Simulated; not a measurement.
Structure: Sr2BN2Br (R-3m) from a database structure, at its r2SCAN minimum. The symmetry is R-3m (No. 166, trigonal); a = 4.121 Å, c = 26.591 Å in the conventional setting, 21.73 Å³ an atom. Sr has 3 N at 2.52 Å and 3 Br at 3.29 Å; B has 2 N at 1.34 Å; Br has 6 Sr at 3.29 Å; N has 1 B at 1.34 Å and 3 Sr at 2.52 Å.

```yaml
crystal:
  lattice:
    - [2.06066, 1.18972, 8.86377]
    - [-2.06066, 1.18972, 8.86377]
    - [0.00000, -2.37945, 8.86377]
  atoms:
    - { symbol: Sr, position: [0.24797, 0.24797, 0.24797] }
    - { symbol: Sr, position: [0.75203, 0.75203, 0.75203] }
    - { symbol: B, position: [0.50000, 0.50000, 0.50000] }
    - { symbol: Br, position: [0.00000, 0.00000, 0.00000] }
    - { symbol: N, position: [0.44955, 0.44955, 0.44955] }
    - { symbol: N, position: [0.55045, 0.55045, 0.55045] }
```

The questions ask for values computed with an electronic-structure code on this geometry. Calculated for a static, non-magnetic cell.

Given (8×8×8 mesh): r2SCAN gives an indirect gap of 2.84 eV, from L to Γ; the least direct gap is 3.31 eV at Γ.

Problem. What does PBE give for the gap (8×8×8 mesh)?

Solution. With PBE the valence top lies at L and the conduction bottom at Γ, 2.46 eV higher; the smallest vertical gap, at Γ, is 2.93 eV. The gap differs by -0.38 eV from r2SCAN's.

Problem. How does the gap change from r2SCAN to PBE+SOC (8×8×8)?

Solution. With PBE+SOC the valence top lies at L and the conduction bottom at Γ, 2.46 eV higher; the smallest vertical gap, at Γ, is 2.92 eV. Spin-orbit coupling itself accounts for 0.000 eV. The gap differs by -0.38 eV from r2SCAN's.

Problem. Estimate the gap with HSE06 on 4×4×4.

Solution. HSE06 gives an indirect gap of 3.54 eV, from L to Γ; the least direct gap is 4.02 eV at Γ. The gap differs by +0.70 eV from r2SCAN's.

Problem. What does PBE0 give for the gap (4×4×4 mesh)?

Solution. PBE0 gives an indirect gap of 4.24 eV, from L to Γ; the least direct gap is 4.73 eV at Γ. The gap differs by +1.40 eV from r2SCAN's.

Problem. What are ε∞ and the Born charges with PBE?

Solution. The clamped-ion dielectric constant comes out as 3.46 along x and y, 3.79 along z. Born charges, averaged over directions: Sr +2.38, B +0.78, Br -1.30, N -2.12 e.

Problem. What fraction of exact exchange does the dielectric-dependent hybrid take (1/ε∞ of PBE, averaged over directions)?

Solution. 0.280.

Problem. Relaxed again with PBEsol, is the cell stable at the zone centre, and where do its optical modes lie?

Solution. All optical modes at Γ are real, from 52 to 1728 cm⁻¹ without the longitudinal term; this says nothing of other wave vectors. With the long-range field the highest mode reaches 1780 cm⁻¹.

Problem. What do these levels agree on?

Solution. r2SCAN covers 36 % of the step from PBE to HSE06, while HSE06 needs about 7 times r2SCAN's rough cost (on a coarser mesh). For gaps to 0.1 eV, spin-orbit coupling (up to 0.007 eV on PBE's least or direct gap) can be left out. All these functionals give a gap of the same kind, indirect.

Only the levels marked +SOC include spin-orbit coupling.

Time and hardware: 13 timed runs behind this needed 4.7 s to 3.7 min of wall time each (median 40 s), on 4 threads of Arm Neoverse V1. Among them: PBE band structure (6 atoms), 5.9 s; PBE relaxation (6 atoms), 9.5 s; PBEsol relaxation (6 atoms), 15 s; r2SCAN relaxation (6 atoms), 26 s; PBE0 single point (6 atoms), 83 s; PBEsol phonon run, 3.7 min. Launch command: `dft run input.yaml --threads 4 --pin off --max-ram 5529MiB --backend cpu --events-out ev --progress --plain --runs-dir out`. Each time covers all that its run computed. The hosts were shared, so the times are rough. The program was a development build.
